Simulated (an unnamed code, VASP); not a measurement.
Given: the input of a run of VASP 6.6.1 on FeSi2 (Linzhiite).

File INCAR:

```
SYSTEM = FeSi2
ALGO     = Normal         ! electronic algorithm
EDIFF    = 1E-7           ! SCF threshold, eV
ENCUT    = 520            ! plane-wave cutoff, eV
GGA      = PE             ! functional
ISIF     = 2              ! what is computed and relaxed
ISMEAR   = -1             ! smearing method
ISPIN    = 2              ! spin polarisation
LASPH    = .True.         ! aspherical terms in the spheres
LCHARG   = .False.        ! write CHGCAR
LMAXMIX  = 4              ! l up to which the mixer works
LORBIT   = 11             ! projections on sites
LREAL    = .False.        ! projectors in reciprocal space
LWAVE    = .False.        ! write WAVECAR
MAGMOM   = 3 0 0          ! initial moments
NBANDS   = 19             ! bands
NELM     = 120            ! most SCF steps
PREC     = Accurate       ! precision mode
SIGMA    = 0.05           ! smearing width, eV
```

File KPOINTS:

```
k-points
0
Gamma
  10 10 5
  0 0 0
```

Contents of POSCAR:

```
FeSi2
1.0
    2.7193198399      0.0000000000      0.0000000000
    0.0000000000      2.7193198399      0.0000000000
    0.0000000000      0.0000000000      5.1954814228
Fe Si
1 2
Direct
    0.0000000000      0.0000000000      0.0000000000
    0.5000000000      0.5000000000      0.7300000000
    0.5000000000      0.5000000000      0.2700000000
```

Potentials or basis: VASP PAW PBE potentials, release 64 (Fe, Si).

The run is started by

```sh
$ cat potpaw_PBE.64/Fe/POTCAR potpaw_PBE.64/Si/POTCAR > POTCAR
$ mpirun -np 1 vasp_std > vasp.out
```

Question: Set up the same calculation for the unnamed code. Potentials there: unnamed-code PAW.

Answer: As run (the cutoff follows the program's own potentials):

Contents of input.yaml:

```yaml
crystal:
  lattice:
    - [2.7193198399, 0.0, 0.0]
    - [0.0, 2.7193198399, 0.0]
    - [0.0, 0.0, 5.1954814228]
  atoms:
    - { symbol: Fe, position: [0.0, 0.0, 0.0], spin: 3.0 }
    - { symbol: Si, position: [0.5, 0.5, 0.73] }
    - { symbol: Si, position: [0.5, 0.5, 0.27] }
hamiltonian:
  xc: pbe
  pseudopotentials: { kind: paw }
magnetization:
  spin_polarized: true
kpoints:
  mp_grid: { grid: [10, 10, 5] }
scf:
  occupations: { method: fermi_dirac, width: 0.05 }
output:
  forces: true
  stress: true
  eigenvalues: true
```

Potentials or basis: unnamed-code PAW.

The run is started by

```bash
$ dft run input.yaml --threads 2 --pin off --max-ram 5120MiB --backend cpu --events-out ev --progress --plain --runs-dir out
```

Both were run:

|  | VASP | unnamed code | unnamed code less VASP |
| --- | --- | --- | --- |
| gap on the k mesh at the Fermi level (eV) | none | none | - |
| pressure (GPa) | -3.6 | -3.7 | -0.04 |
| largest component of the traceless stress (GPa) | 2.19 | 2.19 | -0.001 |
| rms of the force components (eV/Å) | 0.131 | 0.125 | -0.0063 |
| net moment per atom (μB) | 0.04 | 0.04 | 0.000 |
| size of the moment on the site where the two differ most (μB) | 0.13 | 0.14 | +0.001 |

Site moments also hang on the region over which each program counts them. Atom by atom the forces differ by 0.006 eV/Å (rms over components). A gap of «none» marks a metal or a gap that the smearing closes. The two sets of potentials don't hold the same shells in valence.

Caveats: the starting moments weren't kept (unnamed code).

Time and hardware:

- unnamed code: 5 s of wall time on 2 threads of an Arm Neoverse V1, started by `dft run input.yaml --threads 2 --pin off --max-ram 5120MiB --backend cpu --events-out ev --progress --plain --runs-dir out`.

Each run was timed once on a host shared with other jobs, which can slow it. A time includes anything else that the run computed. The unnamed code was a development build. These times show the scale of the cost.
